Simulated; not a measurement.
Ac:

```
Ac
1.0
     0.00000    2.65550    2.65550
     2.65550    0.00000    2.65550
     2.65550    2.65550    0.00000
Ac
1
Direct
  0.00000 0.00000 0.00000
```

- Program: an electronic-structure code
- Task: single point
- Functional: PBE
- Potentials or basis: all-electron LAPW, scalar-relativistic
- Cutoff: 116 eV (chosen from the basis error)
- Basis error allowed: 0.001 eV/atom
- k mesh: 9 × 9 × 9
- Occupations: fermi-dirac, width 0.05 eV
- Spin: no spin polarisation

On this cell: pressure 6.2 GPa; band gap on the k mesh none (metal or under the smearing width).

The same run follows on a disturbed copy (cell strained at random at fixed volume):

```xyz
1
Lattice="-0.0461 2.6644 2.7822 2.5196 -0.0012 2.7374 2.5368 2.6368 -0.0184" Properties=species:S:1:pos:R:3 pbc="T T T"
Ac    0.0047   -0.0458   -0.0146
```

Q: What changes?

A: The energy (extrapolated to zero smearing) moves by +16.6 meV/atom; pressure 6.3 GPa; band gap on the k mesh none (metal or under the smearing width).

Stress tensor (GPa, compression positive):
```
 7.59  0.39  0.72
 0.39  6.52 -0.29
 0.72 -0.29  4.88
```

Caveats: spin-orbit coupling is left out, which moves the levels of the heavy elements.

Time and hardware: of two timed runs behind this (PBE single point), the shorter took 2 s of wall time and the longer 15 s, on 2 threads of Arm Neoverse V2. Launch command: `dft run input.yaml --threads 2 --pin off --max-ram 5120MiB --backend cpu --events-out ev --progress --plain --runs-dir out`. The hosts were shared with other jobs. The program was a development build.
